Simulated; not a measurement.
**MnPt: dependence on the set of potentials**

Method: DFT PBE, scalar-relativistic, plane waves. The atoms stay where they are, in a cell that isn't relaxed at these levels; pressure is positive in compression. Site moments are spin moments in atom-centred spheres that scale with the neighbour distance. Spin–orbit coupling is left out, which matters for the gaps of heavy elements.

```xyz
2
Lattice="2.8300 0.0000 0.0000 0.0000 2.8300 0.0000 0.0000 0.0000 3.6600" Properties=species:S:1:pos:R:3 pbc="T T T"
Mn    0.0000    0.0000    0.0000
Pt    1.4150    1.4150    1.8300
```

| Property | Result |
| --- | --- |
| Γ-centred k-mesh | 14×14×12 |
| occupation rule | Gaussian smearing, 0.1 eV |
| list of starting moments (μB, in atom order) | 4.05 0.42 |
| check for lower electronic states after the SCF | on |

| set of potentials | cutoff (eV) | gap on mesh (eV) | P (GPa) | site moments (μB) |
| --- | --- | --- | --- | --- |
| PAW (default set) | 420 | metal | 4.7 | Mn +3.75, Pt +0.39 |
| PAW (harder set) | 720 | metal | 4.8 | Mn +3.75, Pt +0.39 |

Q: What do the runs give for norm-conserving potentials?

A: They give:

```json
{"set of potentials": "norm-conserving potentials", "cutoff (eV)": "1306", "gap on mesh (eV)": "metal", "P (GPa)": "4.8", "site moments (μB)": "Mn +3.76, Pt +0.39"}
```

Timing: 3 timed runs behind this (PBE single point; inputs of 2 atoms) needed 30 s to 2.4 min of wall time each, on one thread of Arm Neoverse V1. Launch command: `dft run input.yaml --threads 1 --pin off --max-ram 2560MiB --backend cpu --events-out ev --progress --plain --runs-dir out`. The hosts were shared with other jobs. The program was a development build.
